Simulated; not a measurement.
## LaRu3Si2

Level of theory: DFT, PBE, scalar-relativistic, no spin polarisation; plane waves to 420 eV with PAW datasets, 6×6×4 k-mesh, Gaussian smearing of 0.05 eV. The datasets are the program's generated set soft_2.

```cif
data_structure
_symmetry_space_group_name_H-M 'P 1'
_symmetry_Int_Tables_number 1
_cell_length_a 5.6528
_cell_length_b 5.6528
_cell_length_c 7.2725
_cell_angle_alpha 90.000
_cell_angle_beta 90.000
_cell_angle_gamma 120.000
_cell_volume 201.25
loop_
_atom_site_label
_atom_site_type_symbol
_atom_site_fract_x
_atom_site_fract_y
_atom_site_fract_z
_atom_site_occupancy
La1 La 0.00000 0.00000 0.00000 1
La2 La 0.00000 0.00000 0.50000 1
Si1 Si 0.33333 0.66667 0.00000 1
Si2 Si 0.66667 0.33333 0.50000 1
Si3 Si 0.66667 0.33333 0.00000 1
Si4 Si 0.33333 0.66667 0.50000 1
Ru1 Ru 0.47962 0.00000 0.25000 1
Ru2 Ru 0.47962 0.47962 0.75000 1
Ru3 Ru 0.00000 0.47962 0.25000 1
Ru4 Ru 0.52038 0.00000 0.75000 1
Ru5 Ru 0.52038 0.52038 0.25000 1
Ru6 Ru 0.00000 0.52038 0.75000 1
```

The chain of runs began from a cell as deposited in COD, expanded in volume. The relaxation changed the space group from P63/m to P6_3/mcm (read at 0.02 Å), so the results may not describe the measured structure.

The geometry was relaxed with PBE and stays fixed; the gap of the first row includes a band path, the others are on their meshes. A negative pressure means that the level wants a smaller cell.

```
level  k-mesh  gap (eV)  P (GPa)  f electrons (Löwdin)  rough cost (core-min)
  PBE   6×6×4     metal      0.0                  0.25                      –
```

(1) And under r²SCAN (6×6×4, 500 eV): gap, pressure?

(2) What do the gap and the pressure become under LDA (6×6×4)?

(3) Give the gap and the pressure for PBE with spin–orbit coupling (6×6×4).

(4) What do the gap and the pressure become under PBEsol (6×6×4)?

Answers:

(1) Gap zero (metallic), pressure -2.6 GPa; cost about 70 core-seconds.

(2) Gap zero (metallic), pressure -9.2 GPa; cost roughly 40 core-seconds.

(3) Gap zero (metallic), pressure 0.1 GPa; cost of the order of 9 core-minutes.

(4) Gap zero (metallic), pressure -5.7 GPa; cost of the order of 60 core-seconds.

**Why the levels differ.**

To first order a pressure P at this geometry moves the equilibrium volume by ΔV/V ≈ P/B0, with B0 = 164 GPa from PBE's equation of state: r²SCAN −2.58/164.1 = −1.6 %, about 16.5 Å³/atom; PBEsol −5.67/164.1 = −3.5 %, about 16.2 Å³/atom; LDA −9.21/164.1 = −5.6 %, about 15.8 Å³/atom (from 16.77). These are estimates, not relaxations.

The pressures rise from LDA over PBEsol to PBE. The gradient terms favour an uneven density and so weaken the binding; PBEsol's are smaller than PBE's, and LDA has none.

Pressures are a third of the stress tensor's trace; costs are rough, on shared cores (AMD EPYC 7R43 64-Core Processor (Zen 3)).
